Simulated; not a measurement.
# Structure search for K₃As

All numbers below come from an electronic-structure code, DFT PBE, scalar-relativistic, plane waves, PAW. Settings: cutoff 420 eV, Γ-centred meshes spaced at most about 0.3 Å⁻¹, and about 0.25 Å⁻¹ or finer for metals (2π included), Gaussian smearing. No spin polarisation.

Formation energies are uncorrected and refer to the elements' standard structures at the same level.

Temperature and zero-point effects are left out. Only the structures computed here compete, so a lower one can exist. The k mesh leaves some 4 meV/atom of noise in the energy of each metallic cell. Kohn–Sham gaps at this level usually fall short of measured ones. The zero gap of Pm-3m may come from the functional, which often closes small gaps. The reference form of As is held partly by dispersion forces, which this level lacks.

Invented guesses and database cells were relaxed alike, and ends that match in structure were merged. ΔE counts from the first row. Coordination counts K atoms around As (those within 1.25 times the shortest such distance or 1.15 times the sum of covalent radii; a plus sign parts nearer from farther groups). The ends were matched against large subsets of the Crystallography Open Database and the Materials Project, so a missing match doesn't prove that a structure is unreported.

| # | reached from | type and space group | atoms | Å³/atom | coordination | ΔE (meV/atom) | gap on mesh (eV) | in databases |
| --- | --- | --- | --- | --- | --- | --- | --- | --- |
| 1 | a Materials Project cell | Na3As, P6_3/mmc (No. 194) | 8 | 38.5 | As 5+6 | 0 | 0.10 | Materials Project, matches COD |
| 2 | SnF3 type (Fm-3m), changed on relaxing | anti-ReO3, Pm-3m (No. 221) | 4 | 69.3 | As 6 | 104 | 0.00 | no match |
| 3 | random cell | Im-3m (No. 229) | 4 | 39.1 | As 6 | 249 | 0.00 | no match |
| 4 | Er3Mg type (P4/mmm) | P4/mmm (No. 123) | 4 | 48.5 | As 8 | 250 | 0.00 | no match |

The lowest: Space group P6_3/mmc (No. 194), hexagonal, a = 5.855 Å, c = 10.385 Å. K on a site of symmetry 3m is surrounded by 1 As at 3.41 Å, 7 K at 3.56–3.82 Å and 3 As at 3.82 Å; K on a site of symmetry -6m2 has 3 As at 3.38 Å and 6 K at 3.82 Å; As has 5 K at 3.38–3.41 Å and 6 K at 3.82 Å. Its energy over the elements is −0.334 eV/atom. It is a structure that the Crystallography Open Database (COD) lists.

```cif
data_structure
_symmetry_space_group_name_H-M 'P6_3/mmc'
_symmetry_Int_Tables_number 194
_cell_length_a 5.8554
_cell_length_b 5.8554
_cell_length_c 10.3853
_cell_angle_alpha 90.000
_cell_angle_beta 90.000
_cell_angle_gamma 120.000
_cell_volume 308.36
loop_
_atom_site_label
_atom_site_type_symbol
_atom_site_symmetry_multiplicity
_atom_site_Wyckoff_symbol
_atom_site_fract_x
_atom_site_fract_y
_atom_site_fract_z
_atom_site_occupancy
K1 K 4 f 0.33333 0.66667 0.92158 1
K2 K 2 b 0.00000 0.00000 0.25000 1
As1 As 2 c 0.66667 0.33333 0.75000 1
```

The second: Space group Pm-3m (No. 221), cubic, a = 6.521 Å. K is surrounded by 2 As at 3.26 Å; around As lie 6 K at 3.26 Å. Counting K atoms around As, the first has As 5+6 and the second has As 6. Shaken at random and relaxed again, row 2 came back. Cells without such a test can be saddle points. Some structure types and database cells were kept out of the candidates from the start, so a known form may be missing.
